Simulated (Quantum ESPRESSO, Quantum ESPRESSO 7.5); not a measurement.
# Tuning the work function of V(110)

Wanted: work-function changes of V(110) along a row of adsorbates.

Program: Quantum ESPRESSO 7.5. Level of theory: plane-wave DFT, PBEsol, GBRV ultrasoft pseudopotentials (geometry by pw.x at PBE, GBRV ultrasoft). Results are calculated unless marked as measured.

**Measured values to reproduce.**

“Anisotropic work function of elemental crystals” (2019, arxiv:1902.07811) quotes from earlier work for V (polycrystalline sample, no single face): work function, loosely compared (polycrystalline sample, no single face) 4.3 eV.

## Step 1: The starting structure

The cell holds 5 atoms: 5 V. Cell: a = 2.615 Å, b = 2.615 Å, c = 24.542 Å, α = 90.0°, β = 90.0°, γ = 70.5°. It derives from V. Vacuum lies along c.

This is the clean slab. Each overlayer is one atom a surface cell, set on the top site and held there by symmetry.

This run has no spin polarisation, although V can carry a moment. A spin-polarised state was not tried and may lie lower.

## Step 2: Relaxing the ions, clean face, with nosym = False

A first try, with the settings that serve most slabs.

File clean.relax.try.in:

```
&control
  prefix = 'clean.relax'
  outdir = './out'
  pseudo_dir = './pseudo'
  nstep = 40
  forc_conv_thr = 0.001
  calculation = 'relax'
/
&system
  ibrav = 0
  nat = 5
  ntyp = 1
  ecutwfc = 40
  ecutrho = 200
  occupations = 'smearing'
  smearing = 'mv'
  degauss = 0.02
/
&electrons
  conv_thr = 1e-07
  mixing_beta = 0.4
  electron_maxstep = 120
  mixing_mode = 'local-TF'
/
&ions
/
ATOMIC_SPECIES
  V   50.9415  v_pbe_v1.4.uspp.F.UPF
CELL_PARAMETERS angstrom
  2.13546247918337 -1.51000000000000 0.00000000000000
  2.13546247918337 1.51000000000000 0.00000000000000
  0.00000000000000 0.00000000000000 24.54184991673349
ATOMIC_POSITIONS crystal
  V   0.000000000000 0.000000000000 0.325973796887 0 0 0
  V   0.500000000000 0.500000000000 0.412986898444 0 0 0
  V   0.000000000000 0.000000000000 0.500000000000 0 0 0
  V   0.500000000000 0.500000000000 0.587013101556
  V   0.000000000000 0.000000000000 0.674026203113
K_POINTS automatic
  12 12 1 0 0 0
```

The run is started by

```console
> OMP_NUM_THREADS=1 mpirun -n 4 pw.x -nk 4 -in clean.relax.try.in > clean.relax.try.out
```

Log:

```text
Program PWSCF v.7.5 starts
[citation notice left out]

     Parallel version (MPI & OpenMP), running on       4 processor cores
     Number of MPI processes:                 4
     Threads/MPI process:                     1

     MPI processes distributed on     1 nodes
[...]
Current dimensions of program PWSCF are:
     Max number of different atomic species (ntypx) = 10
     Max number of k-points (npk) =  40000
     Max angular momentum in pseudopotentials (lmaxx) =  4
     Message from routine setup:
     using ibrav=0 with symmetry is DISCOURAGED, use correct ibrav instead

     K-points division:     npool     =       4
     Subspace diagonalization in iterative solution of the eigenvalue problem:
     a serial algorithm will be used

     G-vector sticks info
     --------------------
     sticks:   dense  smooth     PW     G-vecs:    dense   smooth      PW
     Sum         367     283     99                50951    36277    7155

     Using Slab Decomposition

     bravais-lattice index     =            0
     lattice parameter (alat)  =       4.9424  a.u.
     unit-cell volume          =    1068.0775 (a.u.)^3
     number of atoms/cell      =            5
     number of atomic types    =            1
     number of electrons       =        65.00
     number of Kohn-Sham states=           40
     kinetic-energy cutoff     =      40.0000  Ry
     charge density cutoff     =     200.0000  Ry
     scf convergence threshold =      1.0E-07
     mixing beta               =       0.4000
     number of iterations used =            8  local-TF  mixing
     energy convergence thresh.=      1.0E-04
     force convergence thresh. =      1.0E-03
     Exchange-correlation=  SLA  PW   PBX  PBC
                           (   1   4   3   4   0   0   0)
     nstep                     =           40

[...]
PseudoPot. # 1 for V  read from file:
     ./pseudo/v_pbe_v1.4.uspp.F.UPF
     Pseudo is Ultrasoft + core correction, Zval = 13.0
     Generated by new atomic code, or converted to UPF format
     Using radial grid of  853 points,  6 beta functions with:
                l(1) =   0
                l(2) =   0
                l(3) =   1
                l(4) =   1
                l(5) =   2
                l(6) =   2
     Q(r) pseudized with  8 coefficients,  rinner =    1.100   1.100   1.100
                                                       1.100   1.100

     atomic species   valence    mass     pseudopotential
     V                13.00    50.94150     V ( 1.00)

      8 Sym. Ops., with inversion, found

   Cartesian axes

     site n.     atom                  positions (alat units)
         1        V      tau(   1) = (   0.0000000   0.0000000   3.0588094  )
[...]
negative rho (up, down):  8.059E-03 0.000E+00

[...]
total energy              =    -725.24780065 Ry
     estimated scf accuracy    <       0.69166372 Ry

[...]
iteration # 20     ecut=    40.00 Ry     beta= 0.40
[...]
negative rho (up, down):  8.940E-03 0.000E+00

[...]
total energy              =    -725.21957908 Ry
     estimated scf accuracy    <       0.00000021 Ry

     iteration # 21     ecut=    40.00 Ry     beta= 0.40
[...]
negative rho (up, down):  8.942E-03 0.000E+00

[...]
End of self-consistent calculation

          k = 0.0000 0.0000 0.0000 (  4497 PWs)   bands (ev):

   -59.3589 -59.3571 -59.2379 -59.1906 -59.1123 -33.4558 -33.3795 -33.1624
   -32.9249 -32.9212 -32.9153 -32.7969 -32.7399 -32.7399 -32.7144 -32.7002
   -32.6445 -32.6444 -32.6246 -32.5835  -1.7531  -0.9946   0.0909   0.9959
     1.3550   3.4644   3.6579   4.0180   4.2031   4.2043   4.4085   4.6545
     4.7614   4.8245   4.9555   5.0769   5.6053   5.6754   6.4382   6.4453

[...]
the Fermi energy is     4.5103 ev

!    total energy              =    -725.21957909 Ry
     estimated scf accuracy    <          4.9E-09 Ry
     smearing contrib. (-TS)   =       0.00214441 Ry
     internal energy E=F+TS    =    -725.22172350 Ry

     The total energy is F=E-TS. E is the sum of the following terms:
     one-electron contribution =   -6044.52065913 Ry
     hartree contribution      =    3023.96751899 Ry
     xc contribution           =     -97.91642430 Ry
     ewald contribution        =    2393.24784094 Ry

     convergence has been achieved in  21 iterations

     negative rho (up, down):  8.942E-03 0.000E+00

     Forces acting on atoms (cartesian axes, Ry/au):

     atom    1 type  1   force =     0.00000000    0.00000000    0.02292429
     atom    2 type  1   force =     0.00000000    0.00000000   -0.01305395
     atom    3 type  1   force =     0.00000000    0.00000000    0.00000000
     atom    4 type  1   force =     0.00000000    0.00000000    0.01305395
     atom    5 type  1   force =     0.00000000    0.00000000   -0.02292429

     Total force =     0.026380     Total SCF correction =     0.000218

     BFGS Geometry Optimization
     Energy error            =      8.6E-04 Ry
     Gradient error          =      2.3E-02 Ry/Bohr

     number of scf cycles    =   1
     number of bfgs steps    =   0

     energy             new  =    -725.2195790862 Ry

     new trust radius        =       0.0229242861 bohr
     new conv_thr            =       0.0000001000 Ry

ATOMIC_POSITIONS (crystal)
V                0.0000000000        0.0000000000        0.3259737969    0   0   0
V                0.5000000000        0.5000000000        0.4129868984    0   0   0
V                0.0000000000        0.0000000000        0.5000000000    0   0   0
V                0.5000000000        0.5000000000        0.5872945739
V                0.0000000000        0.0000000000        0.6735319042

 %%%%%%%%%%%%%%%%%%%%%%%%%%%%%%%%%%%%%%%%%%%%%%%%%%%%%%%%%%%%%%%%%%%%%%%%%%%%%%
     Error in routine checkallsym (1):
     some of the original symmetry operations not satisfied
 %%%%%%%%%%%%%%%%%%%%%%%%%%%%%%%%%%%%%%%%%%%%%%%%%%%%%%%%%%%%%%%%%%%%%%%%%%%%%%

     stopping ...
[the rest left out]
```

Run time: 48 s. Hardware: 4 MPI ranks of Arm Neoverse V2, shared host; peak memory 0.47 GiB.

This try failed: “checkallsym (1): some of the original symmetry operations not satisfied”.

The message: “checkallsym (1): some of the original symmetry operations not satisfied”. The slab starts symmetric, and holding atoms on one side alone breaks that symmetry at the first step; without symmetry the check falls away, at the price of more k points.

[end of part 1 of 8]

[Logs are printed without paths, hosts, clocks, repeated set-up lines and the standing remarks that a program may print on its own settings, such as how far it seeks lower states.]

[Hosts, paths, dates, database ids (printed as entryN), source tags and the programs' standing remarks are cut or masked in the printed files.]

[Maps of the electrostatic potential energy from the unnamed code leave out the sawtooth potential of an applied field or a dipole correction, so their vacuum need not be flat; planar profiles and work functions include it.]
